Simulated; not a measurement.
# Two inputs for Ag₃AuS₂

Cell: a structure deposited in the COD, taken as it stands.

Space group P4_132 (No. 213); a = 9.7200 Å.

| site | Wyckoff | site symmetry | x | y | z |
| --- | --- | --- | --- | --- | --- |
| Ag | 24e | 1 | 0.3600 | 0.0420 | 0.2550 |
| S25 | 8c | .3. | 0.3050 | 0.3050 | 0.3050 |
| S33 | 8c | .3. | 0.9650 | 0.9650 | 0.9650 |
| Au | 8c | .3. | 0.1300 | 0.1300 | 0.1300 |

One atom of each set is listed.

Reference run. Method: Kohn–Sham DFT, PBE, plane waves and PAW, scalar-relativistic, 420 eV cutoff, Γ-centred 4×4×4 k-points, Fermi–Dirac smearing 0.05 eV.

Problem. The input is changed as follows: `hamiltonian.hubbard`: not typed → {sites: [{species: Au, l: d, u_eff: 1.0}], double_counting: amf}; `scf.occupations.width`: 0.05 → not typed; `scf.occupations.method`: fermi_dirac → tetrahedron. What happens to V_zz (10²¹ V/m²) and η?

Solution. 

```tsv
site	V_zz reference	η reference	V_zz changed	η changed
Ag	-3.47	0.92	-3.46	0.93
S25	17.51	0.00	17.58	0.00
S33	8.42	0.00	8.53	0.00
Au	-7.17	0.00	-6.98	0.00
```

The largest change of V_zz is on Au, from -7.17 to -6.98. In per cent, |V_zz| changes by 0 on Ag, 0 to +1 on S, -3 on Au (all sites that start above 2). SCF iterations: 9 and 12. New warnings: band table not solved further, filled band counts differ across k points, tetrahedron derivatives may miss energy slope.

On the reference run: The largest force is 1.8 eV/Å, so the atoms aren't at the calculated equilibrium and relaxing them would move these values. The run finds no gap above 0.1 eV (a metal, or nearly one), so the gradients can move by 10 % or more with the k-mesh. Spin–orbit coupling is left out, which by the program's warning shifts gradients at and beside heavy atoms such as Au by some per cent, and by up to a factor of two. Semilocal functionals make gaps too small and can close them, so the real compound need not be a metal.

Of two timed runs behind this (inputs of 48 atoms), the shorter needed 4 min of wall time and the longer 4.8 min, on 4 threads of Intel Xeon at 2.7 GHz. Launch command: `dft run input.yaml --threads 4 --pin off --max-ram 8192MiB --backend cpu --events-out ev --progress --plain --runs-dir out`. The hosts were shared with other jobs. The program was a development build.
